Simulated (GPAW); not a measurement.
# SiC (Moissanite) (P6_3mc) in GPAW: relaxation of cell and atoms with rSCAN

Aim: the relaxation of cell and atoms of SiC (Moissanite) with rSCAN.

Program: GPAW 26.7.0. These are calculated values, not measurements. Logs are shortened: lines on timing, memory, paths and dates and some standing lists are left out, and cuts for length are marked. The log counts tension as positive stress, the text compression.

### Step 1. The crystal as given

It takes space group P6_3mc (No. 186, hexagonal). The conventional cell has a = 3.076 Å, b = 3.076 Å, c = 5.048 Å, α = 90.00°, β = 90.00°, γ = 120.00°. Around Si (site symmetry 3m) lie 4 C at 1.87 to 1.94 Å. C (site symmetry 3m) is surrounded by 4 Si at 1.87 to 1.94 Å.

### Step 2. Relaxation of cell and atoms, rSCAN

Contents of run.py:

```python
from ase import Atoms
from ase.filters import FrechetCellFilter
from ase.io import write
from ase.optimize import BFGS
from gpaw import GPAW, PW

atoms = Atoms(['Si', 'Si', 'C', 'C'],
              cell=[[3.076, 0.0, 0.0],
                    [-1.538, 2.663894142, 0.0],
                    [0.0, 0.0, 5.048]],
              scaled_positions=[[0.6666666667, 0.3333333333, 0.5],
                                [0.3333333333, 0.6666666667, 0.0],
                                [0.6666666667, 0.3333333333, 0.885],
                                [0.3333333333, 0.6666666667, 0.385]],
              pbc=True)

calc = GPAW(mode=PW(800),
            xc='MGGA_X_RSCAN+MGGA_C_RSCAN',
            kpts={'size': (7, 7, 4), 'gamma': True},
            occupations={'name': 'fermi-dirac', 'width': 0.05},
            nbands=18,
            convergence={'density': 1e-06, 'energy': 1e-06, 'eigenstates': 1e-10},
            maxiter=150,
            txt='gpaw.txt')
atoms.calc = calc
opt = BFGS(FrechetCellFilter(atoms), trajectory='relax.traj', logfile='-')
done = opt.run(fmax=0.05, steps=100)
calc.write('gs.gpw')
write('result.traj', atoms)
print('Converged:', done)
print('Cell:', atoms.cell.cellpar().round(4))
print('Volume:', round(atoms.get_volume(), 4))
print(atoms.get_scaled_positions().round(5))
```

Potentials or basis: GPAW PAW data sets (gpaw-data 1.2.1), pw.

The run is started by

```bash
$ OMP_NUM_THREADS=1 python run.py
```

gpaw.txt:

```text
__  _  _
 | _ |_)|_||  |
 |__||  | ||/\| - 26.7.0

Input parameters:
  mode=PW(ecut=800.0),
  convergence={'density': 1e-06, 'energy': 1e-06, 'eigenstates': 1e-10},
  kpts=MonkhorstPack(size=(7, 7, 4), gamma=True),
  maxiter=150,
  nbands=18,
  occupations=Occupations(name='fermi-dirac', width=0.05),
  xc=XC(name='MGGA_X_RSCAN+MGGA_C_RSCAN')

Diagonalizing LCAO Hamiltonian
Converting LCAO to pw mode

           C

           Si
        C

        Si

Atoms  # Å, Bohr magnetons
|   | symbol |         x |        y |        z |    initial magnetic moments |
|---|--------|-----------|----------|----------|-----------------------------|
| 0 |     Si |  1.538000 | 0.887965 | 2.524000 | ( 0.0000,  0.0000,  0.0000) |
| 1 |     Si | -0.000000 | 1.775929 | 0.000000 | ( 0.0000,  0.0000,  0.0000) |
| 2 |      C |  1.538000 | 0.887965 | 4.467480 | ( 0.0000,  0.0000,  0.0000) |
| 3 |      C | -0.000000 | 1.775929 | 1.943480 | ( 0.0000,  0.0000,  0.0000) |

Unit cell  # Å
| periodic |         x |        y |        z |  lengths |     angles |
|----------|-----------|----------|----------|----------|------------|
|      yes |  3.076000 | 0.000000 | 0.000000 | 3.076000 |  90.000000 |
|      yes | -1.538000 | 2.663894 | 0.000000 | 3.076000 |  90.000000 |
|      yes |  0.000000 | 0.000000 | 5.048000 | 5.048000 | 120.000000 |

Number of symmetries: 6
Symmetry operations  # r_c * U_cc + t_c -> r_c
|   | kind |            matrix            |
|---|------|------------------------------|
| 0 |  σ   |  1, 1, 0,  0,-1, 0,  0, 0, 1 |
| 1 |  E   |  1, 0, 0,  0, 1, 0,  0, 0, 1 |
| 2 |  C3  |  0, 1, 0, -1,-1, 0,  0, 0, 1 |
| 3 |  σ   |  0,-1, 0, -1, 0, 0,  0, 0, 1 |
| 4 |  σ   | -1, 0, 0,  1, 1, 0,  0, 0, 1 |
| 5 |  C3  | -1,-1, 0,  1, 0, 0,  0, 0, 1 |

BZ-sampling:
  Number of BZ points: 196
  Number of IBZ points: 28
[... 183 lines left out ...]
Gap: 3.034 eV
Transition (v -> c):
  (s=0, k=0, n=7, [0.00, 0.00, 0.00]) -> (s=0, k=22, n=8, [0.43, 0.29, 0.00])
Direct/indirect transitions are different
Direct gap: 4.654 eV
Transition at: (s=0, k=19, n=7, [0.43, 0.00, 0.00])

Stress tensor  # eV/Ang^3
|         x |         y |         z |
|-----------|-----------|-----------|
| -0.010082 |  0.000000 |  0.000000 |
|  0.000000 | -0.010082 | -0.000000 |
|  0.000000 | -0.000000 |  0.016782 |

Forces  # eV/Ang
|        x |       y |        z |
|----------|---------|----------|
| -0.00000 | 0.00000 |  0.77296 |  # Si   0
|  0.00000 | 0.00000 |  0.77296 |  # Si   1
| -0.00000 | 0.00000 | -0.77280 |  # C    2
|  0.00000 | 0.00000 | -0.77286 |  # C    3

Interpolating wave functions to new cell

           C

           Si
        C

        Si

Atoms  # Å, Bohr magnetons
|   | symbol |         x |        y |        z |    initial magnetic moments |
|---|--------|-----------|----------|----------|-----------------------------|
| 0 |     Si |  1.538573 | 0.888295 | 2.533472 | ( 0.0000,  0.0000,  0.0000) |
| 1 |     Si | -0.000000 | 1.776591 | 0.011035 | ( 0.0000,  0.0000,  0.0000) |
| 2 |      C |  1.538573 | 0.888295 | 4.453679 | ( 0.0000,  0.0000,  0.0000) |
| 3 |      C | -0.000000 | 1.776591 | 1.931242 | ( 0.0000,  0.0000,  0.0000) |

Unit cell  # Å
| periodic |         x |         y |         z |  lengths |     angles |
|----------|-----------|-----------|-----------|----------|------------|
|      yes |  3.077146 | -0.000000 | -0.000000 | 3.077146 |  90.000000 |
|      yes | -1.538573 |  2.664886 |  0.000000 | 3.077146 |  90.000000 |
|      yes | -0.000000 |  0.000000 |  5.044872 | 5.044872 | 120.000000 |

Number of symmetries: 6
Symmetry operations  # r_c * U_cc + t_c -> r_c
|   | kind |            matrix            |
|---|------|------------------------------|
| 0 |  σ   |  1, 1, 0,  0,-1, 0,  0, 0, 1 |
| 1 |  E   |  1, 0, 0,  0, 1, 0,  0, 0, 1 |
| 2 |  C3  |  0, 1, 0, -1,-1, 0,  0, 0, 1 |
| 3 |  σ   |  0,-1, 0, -1, 0, 0,  0, 0, 1 |
| 4 |  σ   | -1, 0, 0,  1, 1, 0,  0, 0, 1 |
| 5 |  C3  | -1,-1, 0,  1, 0, 0,  0, 0, 1 |

BZ-sampling:
  Number of BZ points: 196
  Number of IBZ points: 28
[... 127 lines left out ...]
SCF iterations
|iter     | |      energy | eigst |  dens |
|---------|-|-------------|-------|-------|
|iter:   1| |  -55.324229 | -0.70 |       |
|iter:   2| |  -42.876952 | -1.14 | -1.63 |
|iter:   3| |  -42.867838 | -3.70 | -1.84 |
|iter:   4| |  -42.859096 | -3.78 | -1.96 |
|iter:   5| |  -42.856830 | -3.98 | -2.18 |
|iter:   6| |  -42.856627 | -5.18 | -2.30 |
|iter:   7| |  -42.856612 | -5.78 | -2.38 |
|iter:   8| |  -42.856646 | -5.97 | -2.44 |
|iter:   9| |  -42.856659 | -6.74 | -2.55 |
|iter:  10| |  -42.856672 | -5.51 | -2.61 |
|iter:  11| |  -42.856690 | -6.47 | -2.95 |
|iter:  12| |  -42.856691 | -6.51 | -3.33 |
|iter:  13| |  -42.856691c| -8.98 | -4.92 |
|iter:  14| |  -42.856691c|-10.00 | -5.38 |
|iter:  15| |  -42.856691c|-10.39c| -5.99 |
|iter:  16| |  -42.856691c|-11.17c| -6.52c|

Converged in 16 steps
Energy contributions relative to reference atoms: (reference = -17827.944731)

Energy contributions:
  Kinetic:          25.546034
  Coulomb:         -20.308045
  Zero:             -0.065767
  External:          0.000000
  Xc:              -48.028914
  Entropy:          -0.000000
  Spinorbit:         0.000000
  ----------------------------
  Free energy:     -42.856691
  Extrapolated:    -42.856691

dipole moment: (-0.000001, -0.000002, -8.916566)  # |e|*Ang
[... 24 lines left out ...]
Gap: 3.065 eV
Transition (v -> c):
  (s=0, k=0, n=7, [0.00, 0.00, 0.00]) -> (s=0, k=22, n=8, [0.43, 0.29, 0.00])
Direct/indirect transitions are different
Direct gap: 4.590 eV
Transition at: (s=0, k=19, n=7, [0.43, 0.00, 0.00])

Stress tensor  # eV/Ang^3
|         x |         y |         z |
|-----------|-----------|-----------|
| -0.003458 | -0.000000 | -0.000000 |
|  0.000000 | -0.003458 | -0.000000 |
| -0.000000 | -0.000000 |  0.007782 |

Forces  # eV/Ang
|        x |        y |        z |
|----------|----------|----------|
|  0.00000 |  0.00000 |  0.41585 |  # Si   0
| -0.00000 | -0.00000 |  0.41586 |  # Si   1
|  0.00000 |  0.00000 | -0.41448 |  # C    2
| -0.00000 |  0.00000 | -0.41452 |  # C    3

Interpolating wave functions to new cell

           C

           Si
        C

        Si

Atoms  # Å, Bohr magnetons
|   | symbol |         x |        y |        z |    initial magnetic moments |
|---|--------|-----------|----------|----------|-----------------------------|
| 0 |     Si |  1.538996 | 0.888540 | 2.544656 | ( 0.0000,  0.0000,  0.0000) |
| 1 |     Si | -0.000000 | 1.777079 | 0.023779 | ( 0.0000,  0.0000,  0.0000) |
| 2 |      C |  1.538996 | 0.888540 | 4.438218 | ( 0.0000,  0.0000,  0.0000) |
| 3 |      C | -0.000000 | 1.777079 | 1.917338 | ( 0.0000,  0.0000,  0.0000) |

Unit cell  # Å
| periodic |         x |         y |         z |  lengths |     angles |
|----------|-----------|-----------|-----------|----------|------------|
|      yes |  3.077992 |  0.000000 |  0.000000 | 3.077992 |  90.000000 |
|      yes | -1.538996 |  2.665619 | -0.000000 | 3.077992 |  90.000000 |
|      yes |  0.000000 | -0.000000 |  5.041754 | 5.041754 | 120.000000 |

Number of symmetries: 6
Symmetry operations  # r_c * U_cc + t_c -> r_c
|   | kind |            matrix            |
|---|------|------------------------------|
| 0 |  σ   |  1, 1, 0,  0,-1, 0,  0, 0, 1 |
| 1 |  E   |  1, 0, 0,  0, 1, 0,  0, 0, 1 |
| 2 |  C3  |  0, 1, 0, -1,-1, 0,  0, 0, 1 |
| 3 |  σ   |  0,-1, 0, -1, 0, 0,  0, 0, 1 |
| 4 |  σ   | -1, 0, 0,  1, 1, 0,  0, 0, 1 |
| 5 |  C3  | -1,-1, 0,  1, 0, 0,  0, 0, 1 |

BZ-sampling:
  Number of BZ points: 196
  Number of IBZ points: 28
[... 187 lines left out ...]
Gap: 2.989 eV
Transition (v -> c):
  (s=0, k=0, n=7, [0.00, 0.00, 0.00]) -> (s=0, k=22, n=8, [0.43, 0.29, 0.00])
Direct/indirect transitions are different
Direct gap: 4.520 eV
Transition at: (s=0, k=19, n=7, [0.43, 0.00, 0.00])

Stress tensor  # eV/Ang^3
|         x |         y |         z |
|-----------|-----------|-----------|
|  0.003380 |  0.000000 | -0.000000 |
|  0.000000 |  0.003380 | -0.000000 |
| -0.000000 | -0.000000 | -0.004636 |

Forces  # eV/Ang
|        x |        y |        z |
|----------|----------|----------|
| -0.00000 |  0.00000 | -0.04380 |  # Si   0
|  0.00000 | -0.00000 | -0.04380 |  # Si   1
| -0.00000 |  0.00000 |  0.04539 |  # C    2
| -0.00000 |  0.00000 |  0.04539 |  # C    3

# Writing to gs.gpw (mode='')
```

It took 5.2 min on 1 thread of Arm Neoverse V1, shared host; peak memory 0.34 GiB.

What came out:

* Free energy: -42.8664 eV
* Energy gained by relaxing: 9.2 meV/atom
* Ionic steps: 3
* Pressure after relaxing: -0.1 GPa
* Largest force after relaxing: 0.045 eV/Å
* Band gap on the k mesh: 2.99 eV, indirect (least direct gap 4.52 eV)

Forces in eV/Å, atoms in the order of the input:
```
Si   0.000  0.000 -0.044
Si   0.000  0.000 -0.044
C    0.000  0.000  0.045
C    0.000  0.000  0.045
```

Stress tensor (GPa, compression positive):
```
-0.54  0.00  0.00
 0.00 -0.54  0.00
 0.00  0.00  0.74
```

Step by step:
```csv
step,energy change (eV),largest force (eV/Å),pressure (GPa),volume (Å³)
1,0.0000,0.7730,0.18,41.36
2,-0.0269,0.4159,-0.05,41.37
3,-0.0366,0.0454,-0.11,41.37
```

Final structure:
```
Si C
1.0
     3.07799    0.00000    0.00000
    -1.53900    2.66562    0.00000
     0.00000    0.00000    5.04175
Si C
2 2
Direct
  0.66667 0.33333 0.50472
  0.33333 0.66667 0.00472
  0.66667 0.33333 0.88029
  0.33333 0.66667 0.38029
```

Levels at points of the mesh, in eV from the valence-band top:
```csv
k point,band 6,band 7,band 8,band 9,band 10,band 11
"(0.00, 0.00, 0.00)",-0.11,0.00,0.00,5.34,6.85,7.14
"(0.00, 0.00, 0.50)",-0.76,-0.76,-0.76,6.47,6.47,7.85
```

Caveat: the real-space grid changes only in steps as the cell moves; the PAW data sets were made with another functional, which shifts forces and pressure a little; an odd mesh through Γ misses points on the zone boundary, where band edges often lie.
